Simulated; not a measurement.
Input

```yaml
crystal:
  lattice:
    - [3.4380020186, 0.0, 0.0]
    - [-1.7190010093, 2.9773970864, 0.0]
    - [0.0, 0.0, 5.478]
  atoms:
    - { symbol: Tl, position: [0.3333333333, 0.6666666667, 0.25] }
    - { symbol: Tl, position: [0.6666666667, 0.3333333333, 0.75] }
hamiltonian:
  xc: blyp
  pseudopotentials:
    kind: paw
    paw:
      Tl: "pseudopotentials/Tl.paw"
basis:
  ecutwfc: 420
  fft_grid_basis: typed
kpoints:
  mp_grid: { grid: [11, 11, 6], shift: [0, 0, 0] }
magnetization:
  spin_polarized: false
scf:
  occupations: { method: fermi_dirac, width: 0.1 }
relax:
  max_steps: 60
  f_tol: 0.01
  cell: {}
```

Output

```
Engine: dft, x86_64-unknown-linux-gnu
Pseudopotentials: kind: paw
Pseudopotential: Tl, paw, valence charge 13, recommended cutoff 420 eV (normal) 
Functional definition: BLYP
  parameter beta = 0.0042
  parameter a = 0.04918
  parameter b = 0.132
  parameter c = 0.2533
  parameter d = 0.349
  exchange = b88_x(beta = beta)
  correlation = lyp_c(a = a, b = b, c = c, d = d)
Crystal: 2 atoms, lattice volume = 56.074 Å³
Basis set: ecut = 420 eV, 1087 PW (Γ), exchange–correlation on 48×48×80 points (8 copies of the dense FFT grid, shifted against one another)
Bands: 17, of which v1, the nominal top of the filled ones, is band 13 counted from 1 (12 counted from 0)
Symmetry: 24 space group operations
Space group: P63/mmc (ITA 194), of the structure as read, at distance tolerance 3.8e-5 Å
k-points: 64 of 726
Non-local potential: Tl, projectors of the file, l = 0: 2, l = 1: 2, l = 2: 2, l = 3: 1
PAW form: soft (Blöchl's): semilocal exchange-correlation on the pseudo side does not see the compensation charge
PAW frozen core: Tl, regenerated for the run's functional, and the local potential with it (the file was generated under x = pbe(κ = 0.804, μ = 0.2195149727645171), c = pbe(β = 0.06672455060314922))
PAW one-centre angular grid: Tl, 590 points (default); XC on 64 Gauss nodes
Initial density: superposition of atomic densities (neutral atoms: chi_scale 0, normalization atom), corrected by the library's trained network
Initial wavefunctions: pseudopotential atomic-orbital guess
Functional: x = b88, c = lyp
SCF iter   1: F=—  HF=-22943.830492 eV  |F-HF|=—  |Δ(HF+E_count)|=         —  Δρ=5.12e-3  dr2=8.77e-3  ethr=1.77e-3  ⟨swp⟩=5.9  Hψ=5434  notcnv=0
SCF iter   2: F=—  HF=-22943.829109 eV  |F-HF|=—  |Δ(HF+E_count)|=   1.38e-3  Δρ=2.85e-3  dr2=3.17e-3  ethr=3.37e-5  ⟨swp⟩=2.0  Hψ=2196  notcnv=0
SCF iter   3: F=—  HF=-22943.829765 eV  |F-HF|=—  |Δ(HF+E_count)|=   6.56e-4  Δρ=5.95e-4  dr2=2.54e-4  ethr=1.22e-5  ⟨swp⟩=2.0  Hψ=1259  notcnv=0
SCF iter   4: F=—  HF=-22943.829857 eV  |F-HF|=—  |Δ(HF+E_count)|=   9.20e-5  Δρ=1.19e-4  dr2=1.08e-5  ethr=9.76e-7  ⟨swp⟩=2.0  Hψ=1277  notcnv=0
SCF iter   5: F=—  HF=-22943.829867 eV  |F-HF|=—  |Δ(HF+E_count)|=   9.39e-6  Δρ=3.44e-5  dr2=8.90e-7  ethr=4.14e-8  ⟨swp⟩=2.0  Hψ=1911  notcnv=0
...
iter 1 solved again at ethr=1.12e-7 eV; its pass at ethr=3.10e-3 eV (dr2=2.90e-5 eV) is discarded
SCF iter   1: F=—  HF=-22944.124680 eV  |F-HF|=—  |Δ(HF+E_count)|=         —  Δρ=4.42e-6  dr2=4.33e-9  ethr=1.12e-7  ⟨swp⟩=3.0  Hψ=8344  notcnv=0
eigensolver tolerance schedule: the retry pair's looser diagonalisation over-reported the residual by 6705.63 of it (diagonalisation noise at 0.32 of the residual, at the tolerance the schedule requests for it); recorded, not acted on — ethr = c·dr2/N_el stays at c = 1.0e-1
SCF iter   2: F=—  HF=-22944.124688 eV  |F-HF|=—  |Δ(HF+E_count)|=   8.19e-6  Δρ=2.36e-6  dr2=1.43e-9  ethr=1.66e-11  ⟨swp⟩=2.1  Hψ=1942  notcnv=0
SCF iter   3: F=—  HF=-22944.124688 eV  |F-HF|=—  |Δ(HF+E_count)|=   2.73e-9  Δρ=4.57e-7  dr2=2.21e-10  ethr=5.48e-12  ⟨swp⟩=2.8  Hψ=1981  notcnv=0
SCF iter   4: F=—  HF=-22944.124688 eV  |F-HF|=—  |Δ(HF+E_count)|=  2.47e-10  Δρ=1.65e-7  dr2=2.79e-11  ethr=1.00e-12  ⟨swp⟩=2.0  Hψ=1293  notcnv=0
SCF iter   5: F=-22944.124688 eV  HF=-22944.124688 eV  |F-HF|=1.09e-11  |Δ(HF+E_count)|=  2.55e-11  Δρ=2.58e-8  dr2=4.60e-13  ethr=1.00e-12  ⟨swp⟩=5.0  Hψ=4068  notcnv=0
SCF 9 converged in 5 iterations: F = -22944.124688 eV  dr2 = 4.60e-13
relax step   9: F+E_penalty+E_count = -22944.12468824 eV  Δ(F+E_penalty+E_count) = -2.897e-5 eV  max|allowed force component| = 2.313e-17 eV/Å  Δτ_max = 0.0000 Å  P = +0.006 GPa  Ω = 71.219 Å³  stress off target by 8.47e-3 GPa  SCF on the basis re-selected at this cell (its energy is not comparable with the rows above)  (5 SCF iters)
basis re-selected at this cell: Δ(F+E_penalty+E_count) = -2.897e-5 eV, ΔP = +0.000 GPa vs the last step (what re-selecting the basis moved, of the pressure what is left beyond the Pulay correction that the steps carried, after the strain that the cell walked since its last selection, with what the two solves' SCF thresholds leave and, on support functions, any second-order correction that the steps lacked; it is no measure of the basis error at this ecutwfc). This SCF's stress stands 8.47e-3 GPa from its target on what of the cell is left free (relax.cell.stress_tol is 5.00e-2 GPa) and its largest allowed force component is 2.31e-17 eV/Å (relax.f_tol is 1.00e-2 eV/Å): within both
SCF converged after 5 iterations
Free energy (F): -22944.124688 eV
Harris-Foulkes:  -22944.124688 eV  (|F-HF|=1.09e-11)
Internal energy: -22944.091635 eV  (E = F + TS)
E sigma→0 (E₀):  -22944.108161 eV
Entropy (-TS):   -0.033054 eV (-16.527 meV/atom)
Fermi energy:    8.055876 eV
--- Per-component energies (eV) ---
  E_band       = -42.712439
  E_kinetic    = 663.838503
  E_local      = -2000.473910  (includes V_loc(G=0)·N_el)
  E_nonlocal   = 630.991010
  E_hartree    = 739.347105
  E_xc         = -455.341815
  E_vxc        = -277.102825  (∫ρ·V_xc dr)
  E_paw        = -20387.180621  (= ΣΔE_a)
  E_vpaw       = -538.659482  (= ΣTr[D̂ρ^β])
  E_aug_tail   = 0.000059  (compensation charges beyond the density's cutoff)
  E_ewald      = -2134.982665
  E_core_change = -0.289301  (= ΣΔE_core)
  E_smearing   = -0.033054  (= −TS)
  E_closure    = 0.000000  (closes the sum)
  Σ components = -22944.124688   (vs F -22944.124688, Δ=0.00e0)
--- Forces (eV/Å), atoms counted from 1 ---
  atom   1  Tl    -0.00000000     0.00000000     0.00000000
  atom   2  Tl    -0.00000000    -0.00000000    -0.00000000
  max |Σ_I F_I| component: 1.39e-17 eV/Å
--- Stress (GPa, compression-positive) ---
        0.008467       0.000000       0.000000
       -0.000000       0.008467      -0.000000
        0.000000      -0.000000       0.002172
  P = ⅓ Tr σ = 0.0064 GPa (0.064 kbar)
--- Relaxed structure (7 steps of the walk, 7 accepted, 2 SCFs on fresh bases) ---
  F+E_penalty+E_count = -22944.12468824 eV   max|allowed force component| = 2.313e-17 eV/Å   (the final SCF, on the basis selected at the relaxed cell)
  cell:  # Å, volume = 71.2193 Å³
    - [3.778271264185583, 2.162394797810738e-34, -9.580045712080537e-18]
    - [-1.8891356320927915, 3.272078897173461, 4.790022856040271e-18]
    - [-1.526453158741343e-17, 2.1821431374672384e-33, 5.7607701755310545]
  atoms:
    - { symbol: Tl, position: [0.33333333333333337, 0.6666666666666667, 0.25000000000000006] }
    - { symbol: Tl, position: [0.6666666666666667, 0.33333333333333337, 0.75] }
```

Run time: a run of the BLYP relaxation behind this (2 atoms in its input) needed 6.6 s on 4 threads (processor not recorded). The program was a development build.
